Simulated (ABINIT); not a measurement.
BeSe:

```xyz
2
Lattice="0.0000 2.5350 2.5350 2.5350 0.0000 2.5350 2.5350 2.5350 0.0000" Properties=species:S:1:pos:R:3 pbc="T T T"
Se    3.8025    3.8025    3.8025
Be    0.0000    0.0000    0.0000
```

Base run:

```yaml
Program: ABINIT 10.8.3 (patched build)
Functional: HSE06
Potentials_or_basis: SG15 NC PBE v1.2
Cutoff: 599 eV
k_mesh: 6 × 6 × 6
Occupations: fixed
Spin: no spin polarisation
```

Its results: band gap on the k mesh 3.34 eV, indirect (least direct gap 5.78 eV); pressure 4.4 GPa.

Problem. The run is repeated on the same cell with these changes: functional from HSE06 to PBE. What comes out?

Solution. Band gap on the k mesh 2.51 eV, indirect (least direct gap 4.68 eV); pressure 5.3 GPa.

HSE06 gives the wider gap, since exact exchange removes part of the self-interaction.

Caveats: Libxc's HSE differs a little from that of other programs (some runs); the potentials were made for another functional, which shifts forces and pressure (some runs).

A k mesh can miss the band edges.

Wall-clock times with 2 atoms in the input: PBE single point, 0.74 s; HSE06 single point, 93 s. They ran on 8 MPI ranks of AMD EPYC 9R45 (Zen 5). Launch command: `mpirun --bind-to none -np 8 abinit run.abi > log 2>&1`. Each time covers all that its run computed. The hosts were shared with other jobs.
